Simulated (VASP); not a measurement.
# Nb3Si (Pm-3m) in VASP: single point with PBEsol

Aim: the single point of Nb3Si with PBEsol.

All numbers are computed with VASP 6.6.1; they aren't measurements. Logs are shortened: lines on timing, memory, paths and dates and some standing lists are left out, and cuts for length are marked.

## (1) The crystal as given

The structure is cubic, space group Pm-3m (No. 221). The conventional cell has a = 4.220 Å, b = 4.220 Å, c = 4.220 Å, α = 90.00°, β = 90.00°, γ = 90.00°. Nb (site symmetry 4/mmm) is surrounded by 8 Nb at 2.98 Å and 4 Si at 2.98 Å. Si (site symmetry m-3m) is surrounded by 12 Nb at 2.98 Å.

## (2) Single point, PBEsol

INCAR

```
SYSTEM = Nb3Si
PREC = Accurate
ENCUT = 520
EDIFF = 1E-7
ISMEAR = -1
SIGMA = 0.05
LREAL = .False.
LASPH = .True.
NELM = 100
ALGO = Fast
ISIF = 2
LWAVE = .False.
LCHARG = .True.
GGA = PS
LELF = .True.
LVHAR = .True.
NBANDS = 30
```

KPOINTS

```
regular mesh
0
Gamma
  5 5 5
  0 0 0
```

POSCAR

```
Nb3Si
1.0
    4.2200000000      0.0000000000      0.0000000000
    0.0000000000      4.2200000000      0.0000000000
    0.0000000000      0.0000000000      4.2200000000
Nb Si
3 1
Direct
    0.0000000000      0.5000000000      0.5000000000
    0.5000000000      0.0000000000      0.5000000000
    0.5000000000      0.5000000000      0.0000000000
    0.0000000000      0.0000000000      0.0000000000
```

Potentials or basis: VASP PAW PBE potentials, release 64 (Nb_sv, Si).

Launch:

```
> cat potpaw_PBE.64/Nb_sv/POTCAR potpaw_PBE.64/Si/POTCAR > POTCAR
> mpirun -np 1 vasp_std > vasp.out
```

OUTCAR:

```text
SYSTEM = Nb3Si
   PREC = Accurate
   ENCUT = 520
   EDIFF = 1E-7
   ISMEAR = -1
   LREAL = .False.
   LASPH = .True.
   NELM = 100
   ISIF = 2
   GGA = PS

 ion  position               nearest neighbor table
   1  0.000  0.500  0.500-   2 2.98   3 2.98   4 2.98   3 2.98   4 2.98   2 2.98   4 2.98   4 2.98
                             2 2.98   3 2.98   3 2.98   2 2.98
   2  0.500  0.000  0.500-   1 2.98   3 2.98   4 2.98   3 2.98   4 2.98   1 2.98   3 2.98   3 2.98
                             1 2.98   4 2.98   4 2.98   1 2.98
   3  0.500  0.500  0.000-   1 2.98   2 2.98   4 2.98   1 2.98   2 2.98   2 2.98   4 2.98   2 2.98
                             1 2.98   4 2.98   1 2.98   4 2.98
   4  0.000  0.000  0.000-   1 2.98   2 2.98   3 2.98   1 2.98   2 2.98   1 2.98   3 2.98   1 2.98
                             2 2.98   3 2.98   2 2.98   3 2.98

  LATTYP: Found a simple cubic cell.
 ALAT       =     4.2200000000

  Lattice vectors:

 A1 = (   4.2200000000,   0.0000000000,   0.0000000000)
 A2 = (   0.0000000000,   4.2200000000,   0.0000000000)
 A3 = (   0.0000000000,   0.0000000000,   4.2200000000)

Analysis of symmetry for initial positions (statically):
=====================================================================
 Subroutine PRICEL returns:
 Original cell was already a primitive cell.

 Routine SETGRP: Setting up the symmetry group for a
 simple cubic supercell.

 Subroutine GETGRP returns: Found 48 space group operations
 (whereof 48 operations were pure point group operations)
 out of a pool of 48 trial point group operations.

The static configuration has the point symmetry O_h .

Analysis of symmetry for dynamics (positions and initial velocities):
=====================================================================
 Subroutine PRICEL returns:
 Original cell was already a primitive cell.

 Routine SETGRP: Setting up the symmetry group for a
 simple cubic supercell.

 Subroutine GETGRP returns: Found 48 space group operations
 (whereof 48 operations were pure point group operations)
 out of a pool of 48 trial point group operations.

The dynamic configuration has the point symmetry O_h .

 Subroutine INISYM returns: Found 48 space group operations
 (whereof 48 operations are pure point group operations),
 and found     1 'primitive' translations

----------------------------------------------------------------------------------------

                                     Primitive cell

  volume of cell :      75.1514

  direct lattice vectors                    reciprocal lattice vectors
     4.220000000  0.000000000  0.000000000     0.236966825  0.000000000  0.000000000
     0.000000000  4.220000000  0.000000000     0.000000000  0.236966825  0.000000000
     0.000000000  0.000000000  4.220000000     0.000000000  0.000000000  0.236966825

  length of vectors
     4.220000000  4.220000000  4.220000000     0.236966825  0.236966825  0.236966825

  position of ions in fractional coordinates (direct lattice)
     0.000000000  0.500000000  0.500000000
     0.500000000  0.000000000  0.500000000
     0.500000000  0.500000000  0.000000000
     0.000000000  0.000000000  0.000000000

  ion indices of the primitive-cell ions
   primitive index   ion index
                 1           1
                 2           2
                 3           3
                 4           4

----------------------------------------------------------------------------------------

 KPOINTS: regular mesh

Automatic generation of k-mesh.
 Grid dimensions read from file:
 generate k-points for:    5    5    5

 Generating k-lattice:

  Cartesian coordinates                     Fractional coordinates (reciprocal lattice)
     0.047393365  0.000000000  0.000000000     0.200000000  0.000000000  0.000000000
     0.000000000  0.047393365  0.000000000     0.000000000  0.200000000  0.000000000
     0.000000000  0.000000000  0.047393365     0.000000000  0.000000000  0.200000000

  Length of vectors
     0.047393365  0.047393365  0.047393365

  Shift w.r.t. Gamma in fractional coordinates (k-lattice)
     0.000000000  0.000000000  0.000000000

 Subroutine IBZKPT returns following result:
 ===========================================

 Found     10 irreducible k-points:

 Following reciprocal coordinates:
            Coordinates               Weight
  0.000000  0.000000  0.000000      1.000000
  0.200000  0.000000  0.000000      6.000000
  0.400000  0.000000  0.000000      6.000000
  0.200000  0.200000  0.000000     12.000000
  0.400000  0.200000  0.000000     24.000000
  0.400000  0.400000  0.000000     12.000000
  0.200000  0.200000  0.200000      8.000000
  0.400000  0.200000  0.200000     24.000000
  0.400000  0.400000  0.200000     24.000000
  0.400000  0.400000  0.400000      8.000000
   k-points           NKPTS =     10   k-points in BZ     NKDIM =     10   number of bands    NBANDS=     30
   number of dos      NEDOS =    301   number of ions     NIONS =      4
   total plane-waves  NPLWV =  32768
   dimension x,y,z NGX =    32 NGY =   32 NGZ =   32
   dimension x,y,z NGXF=    64 NGYF=   64 NGZF=   64
   ions per type =               3   1
   NGX,Y,Z   is equivalent  to a cutoff of  12.61, 12.61, 12.61 a.u.
   NGXF,Y,Z  is equivalent  to a cutoff of  25.21, 25.21, 25.21 a.u.
 SYSTEM =  Nb3Si
   PREC   = accura    normal or accurate (medium, high low for compatibility)
   ISTART =      0    job   : 0-new  1-cont  2-samecut
   ICHARG =      2    charge: 1-file 2-atom 10-const
   ISPIN  =      1    spin polarized calculation?
   LNONCOLLINEAR =      F non collinear calculations
   LSORBIT =      F    spin-orbit coupling
   LASPH  =      T    aspherical Exc in radial PAW
   ENCUT  =  520.0 eV  38.22 Ry    6.18 a.u.   7.85  7.85  7.85*2*pi/ulx,y,z
   NELM   =    100;   NELMIN=  2; NELMDL= -5     # of ELM steps
   EDIFF  = 0.1E-06   stopping-criterion for ELM
   LREAL  =      F    real-space projection
   EDIFFG = 0.1E-05   stopping-criterion for IOM
   NSW    =      0    number of steps for IOM
   IBRION =     -1    ionic relax: 0-MD 1-quasi-New 2-CG
   NFREE  =      0    steps in history (QN), initial steepest desc. (CG)
   ISIF   =      2    stress and relaxation
   ISYM   =      2    0-nonsym 1-usesym 2-fastsym
   POTIM  = 0.5000    time-step for ionic-motion
   TEBEG  =    0.0;   TEEND  =   0.0 temperature during run
   PSTRESS=    0.0 pullay stress
   NELECT =      43.0000    total number of electrons
   NUPDOWN=      -1.0000    fix difference up-down
   EMIN   =  10.00;   EMAX   =-10.00  energy-range for DOS
   EFERMI =   0.00;   METHOD = LEGACY
   ISMEAR =    -1;   SIGMA  =   0.05  broadening in eV -4-tet -1-fermi 0-gaus
   EFERMI_NEDOS =   21; number of points for ismear=-14 and -15
   IALGO  =     68    algorithm
   IMIX   =      4    mixing-type and parameters
     AMIX     =   0.40;   BMIX     =  1.00
     AMIX_MAG =   1.60;   BMIX_MAG =  1.00
  volume/ion in A,a.u.               =      18.79       126.79
  Fermi-wavevector in a.u.,A,eV,Ry     =   1.359101  2.568329 25.132092  1.847157
  Thomas-Fermi vector in A             =   2.485878
   LORBIT       =      0    0 simple, 1 ext, 2 COOP (PROOUT), +10 PAW based schemes
   GGA     = PS    functional components
   LHFCALC =     F    Hartree Fock is set to
   AEXX    =    0.0000 exact exchange contribution
   IVDW    =     0    specifies the selected vdW correction
   LEPSILON=     F    determine dielectric tensor
   LRPA    =     F    only Hartree local field effects (RPA)
 non-spin polarized calculation
 RMM-DIIS sequential band-by-band and
  energy-cutoff  :      520.00
  volume of cell :       75.15
 maximum number of plane-waves:      2043
 NGX is ok and might be reduce to    32
   NGX = 15   NGY = 15   NGZ = 15

 number of electron      43.0000007 magnetization

 Free energy of the ion-electron system (eV)
  ---------------------------------------------------
  ext. energy  EPLUGINS =         0.00000000
  ---------------------------------------------------
  free energy    TOTEN  =       -39.10834755 eV

  energy without entropy =      -39.07827886  energy(sigma->0) =      -39.09331320

 E-fermi :   9.7030     XC(G=0): -11.8739

 val. band max:        9.6652069728   @ k =   0.2000   0.2000   0.0000
 cond. band min:       9.8362507299   @ k =   0.4000   0.0000   0.0000
 fundamental gap:      0.1710437571
 Fermi energy:         9.7029628430

 k-point     1 :       0.0000    0.0000    0.0000
  band No.  band energies     occupation
      1     -44.9408      2.00000
      2     -44.7496      2.00000
      3     -44.7496      2.00000
      4     -21.3074      2.00000
      5     -21.3074      2.00000
      6     -21.3074      2.00000
[... 22 lines left out ...]
     29      14.3386      0.00000
     30      15.0145      0.00000

 k-point     2 :       0.2000    0.0000    0.0000
  band No.  band energies     occupation
      1     -44.9248      2.00000
      2     -44.7657      2.00000
      3     -44.7494      2.00000
      4     -21.2657      2.00000
      5     -21.2657      2.00000
      6     -21.2450      2.00000
[... 22 lines left out ...]
     29      13.9178      0.00000
     30      13.9429      0.00000

 k-point     3 :       0.4000    0.0000    0.0000
  band No.  band energies     occupation
      1     -44.8876      2.00000
      2     -44.8030      2.00000
      3     -44.7491      2.00000
      4     -21.1768      2.00000
      5     -21.1768      2.00000
      6     -21.0872      2.00000
[... 22 lines left out ...]
     29      13.4012      0.00000
     30      14.4182      0.00000

 k-point     4 :       0.2000    0.2000    0.0000
  band No.  band energies     occupation
      1     -44.9101      2.00000
      2     -44.7715      2.00000
      3     -44.7581      2.00000
      4     -21.2898      2.00000
      5     -21.2231      2.00000
      6     -21.1443      2.00000
[... 22 lines left out ...]
     29      14.0442      0.00000
     30      14.3610      0.00000

 k-point     5 :       0.4000    0.2000    0.0000
  band No.  band energies     occupation
      1     -44.8751      2.00000
      2     -44.8031      2.00000
      3     -44.7611      2.00000
      4     -21.2249      2.00000
      5     -21.1297      2.00000
      6     -21.1006      2.00000
[... 22 lines left out ...]
     29      13.5536      0.00000
     30      13.7970      0.00000

 k-point     6 :       0.4000    0.4000    0.0000
  band No.  band energies     occupation
      1     -44.8441      2.00000
      2     -44.8068      2.00000
      3     -44.7878      2.00000
      4     -21.2775      2.00000
      5     -21.1597      2.00000
      6     -21.0179      2.00000
[... 22 lines left out ...]
     29      12.6603      0.00000
     30      14.2348      0.00000

 k-point     7 :       0.2000    0.2000    0.2000
  band No.  band energies     occupation
      1     -44.8967      2.00000
      2     -44.7713      2.00000
      3     -44.7713      2.00000
      4     -21.3338      2.00000
      5     -21.1385      2.00000
      6     -21.1385      2.00000
[... 22 lines left out ...]
     29      14.0074      0.00000
     30      14.0183      0.00000

 k-point     8 :       0.4000    0.2000    0.2000
  band No.  band energies     occupation
      1     -44.8647      2.00000
      2     -44.8032      2.00000
      3     -44.7710      2.00000
      4     -21.2984      2.00000
      5     -21.1478      2.00000
      6     -21.1321      2.00000
[... 22 lines left out ...]
     29      13.6643      0.00000
     30      14.2689      0.00000

 k-point     9 :       0.4000    0.4000    0.2000
  band No.  band energies     occupation
      1     -44.8385      2.00000
      2     -44.8065      2.00000
      3     -44.7929      2.00000
      4     -21.3294      2.00000
      5     -21.2570      2.00000
      6     -21.1438      2.00000
[... 22 lines left out ...]
     29      13.4400      0.00000
     30      13.7668      0.00000

 k-point    10 :       0.4000    0.4000    0.4000
  band No.  band energies     occupation
      1     -44.8245      2.00000
      2     -44.8061      2.00000
      3     -44.8061      2.00000
      4     -21.4430      2.00000
      5     -21.2639      2.00000
      6     -21.2608      2.00000
[... 22 lines left out ...]
     29      12.9846      0.00000
     30      14.0480      0.00000

------------------------ aborting loop because EDIFF is reached ----------------------------------------

  FORCE on cell =-STRESS in cart. coord.  units (eV):
  Direction    XX          YY          ZZ          XY          YZ          ZX
  --------------------------------------------------------------------------------------
  -------------------------------------------------------------------------------------
  Total       -9.5713041     -9.5713041     -9.5713041      0.0000000     -0.0000000      0.0000000
  in kB     -204.0536394   -204.0536394   -204.0536394      0.0000000     -0.0000000      0.0000000
  external PRESSURE =    -204.0536394 kB  Pullay stress =       0.0000000 kB

 VOLUME and BASIS-vectors are now :
 -----------------------------------------------------------------------------
  energy-cutoff  :      520.00
  volume of cell :       75.15
      direct lattice vectors                 reciprocal lattice vectors
     4.220000000  0.000000000  0.000000000     0.236966825  0.000000000  0.000000000
     0.000000000  4.220000000  0.000000000     0.000000000  0.236966825  0.000000000
     0.000000000  0.000000000  4.220000000     0.000000000  0.000000000  0.236966825

 POSITION                                       TOTAL-FORCE (eV/Angst)
 -----------------------------------------------------------------------------------
      0.00000      2.11000      2.11000         0.000000      0.000000      0.000000
      2.11000      0.00000      2.11000         0.000000      0.000000      0.000000
      2.11000      2.11000      0.00000         0.000000      0.000000      0.000000
      0.00000      0.00000      0.00000         0.000000      0.000000      0.000000
 -----------------------------------------------------------------------------------
    total drift:                                0.000000     -0.000000     -0.000000

  FREE ENERGIE OF THE ION-ELECTRON SYSTEM (eV)
  ---------------------------------------------------
  free  energy   TOTEN  =       -39.1083475460 eV

  energy  without entropy=      -39.0782788554  energy(sigma->0) =      -39.09331320
```

Run time: 34 s. Hardware: 1 thread of AMD EPYC 9R14 (Zen 4), shared host; peak memory 0.15 GiB.

What came out:

```
Free energy            : -39.1083 eV
Pressure               : -20.4 GPa
Band gap on the k mesh : none (metal or under the smearing width)
```

Caveat: so large a pressure means that the cell lies far from this level's equilibrium, or that cutoff or potentials fall short; the potentials were made for another functional, which shifts forces and pressure.
